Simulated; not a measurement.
A calculation with the program of ThH2 (native input, structure typed inline):

Contents of input.yaml:

```yaml
crystal:
  lattice:
    - [-2.05, 2.05, 2.515]
    - [2.05, -2.05, 2.515]
    - [2.05, 2.05, -2.515]
  atoms:
    - { symbol: Th, position: [0.0, 0.0, 0.0] }
    - { symbol: H, position: [0.25, 0.75, 0.5] }
    - { symbol: H, position: [0.75, 0.25, 0.5] }
hamiltonian:
  xc: r2scan
  pseudopotentials: { kind: paw_fr }
magnetization:
  noncollinear: true
  spin_orbit: true
kpoints:
  mp_grid: { grid: [9, 9, 9] }
scf:
  occupations: { method: fermi_dirac, width: 0.05 }
output:
  forces: true
  stress: true
  eigenvalues: true
  write_density: true
  write_potential: true
  elf: true
  volumetric_format: npy
```

Potentials or basis: built-in PAW.

The run is started by

```bash
$ dft run input.yaml --threads 2 --pin off --max-ram 5120MiB --backend cpu --events-out ev --progress --plain --runs-dir out
```

Write the same calculation in another form: native input, structure by space group and Wyckoff sites.

As run:

input.yaml

```yaml
crystal:
  lattice: { a: 4.1, b: 4.1, c: 5.03, alpha: 90.0, beta: 90.0, gamma: 90.0 }
  space_group: 139
  reduce_to_primitive: true
  atoms:
    - { symbol: Th, wyckoff: "2a", position: [0.0, 0.0, 0.0] }
    - { symbol: H, wyckoff: "4d", position: [0.5, 0.0, 0.25] }
hamiltonian:
  xc: r2scan
  pseudopotentials: { kind: paw_fr }
magnetization:
  noncollinear: true
  spin_orbit: true
kpoints:
  mp_grid: { grid: [9, 9, 9] }
scf:
  occupations: { method: fermi_dirac, width: 0.05 }
output:
  forces: true
  stress: true
  eigenvalues: true
  write_density: true
  write_potential: true
  elf: true
  volumetric_format: npy
```

Potentials or basis: built-in PAW.

Launch:

```sh
$ dft run input.yaml --threads 2 --pin off --max-ram 5120MiB --backend cpu --events-out ev --progress --plain --runs-dir out
```

Both were run:

|  | native input, structure typed inline | native input, structure by space group and Wyckoff sites |
| --- | --- | --- |
| Pressure | -3.5 GPa | -3.5 GPa |
| Band gap on the k mesh | none (metal or under the smearing width) | none (metal or under the smearing width) |

Keys that steer only the numerical path or the files written may differ.

Caveat: the magnetic or orbital state may not be the lowest; the PAW data sets come from PBE, with cores solved anew for the run's functional, which leaves a small shift of forces and pressure.

Two timed runs behind this (inputs of 3 atoms) needed 22 s of wall time each, on 2 threads of Arm Neoverse V1. The hosts were shared, so the times are rough. The program was a development build.
